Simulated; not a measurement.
TaSi2 under strain

Computed with DFT PBEsol, scalar-relativistic, plane waves, PAW. (420 eV cutoff, 12×12×6 k-mesh, Gaussian smearing of 0.10 eV, no spin polarisation)

The relaxed crystal:

```
CELL_PARAMETERS angstrom
4.76099 0.00000 0.00000
-2.38050 4.12314 0.00000
0.00000 0.00000 6.55614
ATOMIC_POSITIONS crystal
Ta 0.50000 0.00000 0.00000
Ta 0.50000 0.50000 0.66667
Ta 0.00000 0.50000 0.33333
Si 0.15928 0.31857 0.00000
Si 0.84072 0.15928 0.66667
Si 0.68143 0.84072 0.33333
Si 0.84072 0.68143 0.00000
Si 0.15928 0.84072 0.66667
Si 0.31857 0.15928 0.33333
```

Deformation: c alone is stretched, the rest of the cell is held and the atoms relax, all within the symmetry that the strain leaves. Energies are extrapolated to zero smearing.

Spin–orbit coupling is left out, which can shift energies with elements as heavy as these.

```tsv
strain (%)	ΔE (meV/atom)	a (Å)	b (Å)	c (Å)
-4.0	37.1	4.761	4.761	6.294
-2.0	8.7	4.761	4.761	6.425
+0.0	0.0	4.761	4.761	6.556
+2.0	8.2	4.761	4.761	6.687
+4.0	30.3	4.761	4.761	6.818
```

Question: What stiffness (1/V) d²E/dε² at zero strain does a cubic fit over all points give?

Answer: A cubic fit gives (1/V) d²E/dε² = 472 GPa at zero strain (the elastic constant along c at held a and b).

Cost: 5 runs of about 8.7 core-minutes in all, on AMD EPYC 7R43 (Zen 3) (shared hosts).